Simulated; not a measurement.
The cell is a 3-atom cell of SnSeS (P3m1) from a materials database; cell and atoms were relaxed with r2SCAN+rVV10. It is trigonal, P3m1 (No. 156); a = 3.744 Å, c = 6.097 Å in the conventional setting, 24.67 Å³ an atom. Sn is surrounded by 3 S at 2.60 Å and 3 Se at 2.68 Å; Se is surrounded by 3 Sn at 2.68 Å; S is surrounded by 3 Sn at 2.60 Å.

```yaml
crystal:
  lattice:
    - [3.74356, 0.00000, 0.00000]
    - [-1.87178, 3.24202, 0.00000]
    - [0.00000, 0.00000, 6.09684]
  atoms:
    - { symbol: Sn, position: [0.33333, 0.66667, 0.00783] }
    - { symbol: Se, position: [0.00000, 0.00000, 0.74672] }
    - { symbol: S, position: [0.66667, 0.33333, 0.24545] }
```

3 runs of the program on this cell differ in the functional (and in the settings that go with it). Levels are in eV from each run's valence top; v1 is the last filled band, c1 the first empty one.

Run A, mean stress +0.9 GPa (compression positive):

| point | v4 | v3 | v2 | v1 | c1 | c2 |
| --- | --- | --- | --- | --- | --- | --- |
| Γ | -1.00 | -0.15 | -0.09 | -0.09 | 1.77 | 3.83 |
| M | -2.88 | -2.69 | -1.14 | -0.31 | 1.58 | 4.56 |
| K | -3.56 | -3.36 | -1.58 | -1.41 | 1.88 | 7.06 |
| A | -1.03 | -1.03 | -0.01 | -0.01 | 2.93 | 3.89 |

Run B, mean stress -1.7 GPa (compression positive):

| point | v4 | v3 | v2 | v1 | c1 | c2 |
| --- | --- | --- | --- | --- | --- | --- |
| Γ | -0.96 | -0.16 | -0.10 | -0.10 | 1.11 | 3.13 |
| M | -2.87 | -2.63 | -1.20 | -0.30 | 1.19 | 3.87 |
| K | -3.53 | -3.31 | -1.60 | -1.43 | 1.43 | 6.37 |
| A | -0.99 | -0.99 | -0.01 | -0.01 | 2.38 | 3.17 |

Run C, mean stress 0.0 GPa (compression positive):

| point | v4 | v3 | v2 | v1 | c1 | c2 |
| --- | --- | --- | --- | --- | --- | --- |
| Γ | -1.09 | -0.25 | -0.09 | -0.09 | 2.12 | 4.15 |
| M | -3.15 | -2.88 | -1.25 | -0.34 | 1.98 | 4.93 |
| K | -3.87 | -3.60 | -1.76 | -1.53 | 2.34 | 7.57 |
| A | -1.12 | -1.12 | -0.01 | -0.01 | 3.37 | 4.20 |

Problem. Match the runs to LDA, r2SCAN, HSE06.

Solution. A is r2SCAN, B is LDA, C is HSE06. In order of the gap: LDA 0.76, r2SCAN 1.22, HSE06 1.62 eV.

Calculated for a static, non-magnetic cell.

Spin-orbit coupling is left out, which matters wherever the heavy atoms make up the band edges.

The stress of a hybrid is loosely converged in these runs.

The meshes of the hybrids are coarse, so their gaps aren't converged to the digits shown.

Time and hardware: 6 timed runs behind this (inputs of 3 atoms) took 7.8 s to 2.6 min of wall time each (median 30 s), on 2 threads of Arm Neoverse V1. For example: LDA single point, 7.8 s; r2SCAN single point, 14 s; r2SCAN+rVV10 relaxation, 91 s; HSE06 single point, 2.6 min. Launch command: `dft run input.yaml --threads 2 --pin off --max-ram 2211MiB --backend cpu --events-out ev --progress --plain --runs-dir out`. Each time covers all that its run computed. The hosts were shared, and the program was a development build.
